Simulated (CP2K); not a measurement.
TaSe2:

```
CELL_PARAMETERS angstrom
3.50985 0.00000 0.00000
-1.75492 3.03962 0.00000
0.00000 0.00000 6.59960
ATOMIC_POSITIONS crystal
Ta 0.00000 0.00000 0.00000
Se 0.33333 0.66667 0.24661
Se 0.66667 0.33333 0.75339
```

The cell is a database's computed one.

Program: CP2K 2026.2. Alike in all runs: no spin polarisation; cell as given; k mesh 9 × 9 × 4.

Problem. Order these runs on this cell by their pressure, lowest first.
A. level PBEsol; potentials or basis POTENTIAL_UZH Ta GTH-PBE-q13, Se GTH-PBE-q6; TZVP-MOLOPT-PBE-GTH basis; smearing fermi-dirac 0.05 eV; NGRIDS 5; points a segment of the path (NPOINTS) 8; bands added on the path 4
B. level LDA; potentials or basis GTH_POTENTIALS Ta GTH-PADE-q13, Se GTH-PADE-q6; TZVP-MOLOPT-PBE-GTH basis; smearing fermi-dirac 0.05 eV; NGRIDS 4; points a segment of the path (NPOINTS) 6; bands added on the path 4
C. level PBE; potentials or basis POTENTIAL_UZH Ta GTH-PBE-q13, Se GTH-PBE-q6; TZVP-MOLOPT-PBE-GTH basis; smearing gaussian 0.011 eV; NGRIDS 5

Solution. B (-4.3 GPa), A (-1.4 GPa), C (1.4 GPa).

Caveats: the basis of atomic orbitals isn't converged, which shifts pressures, moduli and gaps; this functional lacks dispersion, which binds the layers, so the pressure and a relaxed spacing across them are unreliable (some runs); the potentials were made for another functional, which shifts forces and pressure (some runs).

Wall time of the runs with 3 atoms in the input: LDA band structure, 37 s; PBEsol band structure, 38 s; PBE single point, 41 s. They ran on one thread of Arm Neoverse V2. Launch command of the longest: `OMP_NUM_THREADS=1 cp2k.psmp -i tase2_scf.inp -o tase2_scf.out`. The times give a sense of scale, and aren't a controlled comparison. The hosts were shared with other jobs.
